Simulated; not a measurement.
The system is NiSe (Sederholmite).

```
CELL_PARAMETERS angstrom
3.66130 0.00000 0.00000
-1.83065 3.17078 0.00000
0.00000 0.00000 5.35620
ATOMIC_POSITIONS crystal
Se 0.66667 0.33333 0.75000
Se 0.33333 0.66667 0.25000
Ni 0.00000 0.00000 0.50000
Ni 0.00000 0.00000 0.00000
```

* Program: an electronic-structure code
* Task: relaxation of cell and atoms
* Functional: PBE
* Dispersion: D4
* Potentials or basis: built-in PAW
* Cutoff: 420 eV (not typed: the program's choice for these potentials)
* k mesh: 8 × 8 × 5
* Occupations: fermi-dirac, width 0.05 eV
* Spin: collinear spin, ferromagnetic start
* Starting moments: [0.0, 0.0, 1.0, 1.0] μB

At the start: volume 15.55 Å³/atom.

Problem. How do energy, volume and symmetry change on relaxing?

Solution. It ends after 5 steps and the volume is 15.03 Å³/atom (-3.3 %); space group P6_3/mmc (No. 194, to 0.05 Å); moment 0.00 μB per cell.

Step by step:
```
step  energy change (eV)  largest force (eV/Å)  volume (Å³)
   1              0.0000                0.0000        62.18
   2             -0.0337                0.0000        60.47
   3             -0.0358                0.0000        60.06
   4             -0.0358                0.0000        60.11
   5             -0.0353                0.0000        60.11
```

Final structure:
```
Se Ni
1.0
     3.65100    0.00000    0.00000
    -1.82550    3.16186    0.00000
     0.00000    0.00000    5.20687
Se Ni
2 2
Direct
  0.66667 0.33333 0.75000
  0.33333 0.66667 0.25000
  0.00000 0.00000 0.50000
  0.00000 0.00000 0.00000
```

Caveat: the plane-wave basis is chosen anew once the cell has moved, so the energies of steps on either side of that aren't comparable; pairwise dispersion overbinds metals, which lowers pressure and volume; the starting moments weren't kept.

The PBE+D4 cell relaxation behind this (4 atoms in its input) took 31 s of wall time on 2 threads of Intel Xeon Platinum 8175M (Skylake/Cascade Lake), with a peak memory of 0.52 GiB. The command was `dft run input.yaml --threads 2 --pin off --max-ram 5632MiB --backend cpu --events-out ev --progress --plain --runs-dir out`. The host was shared with other jobs. The program was a development build.
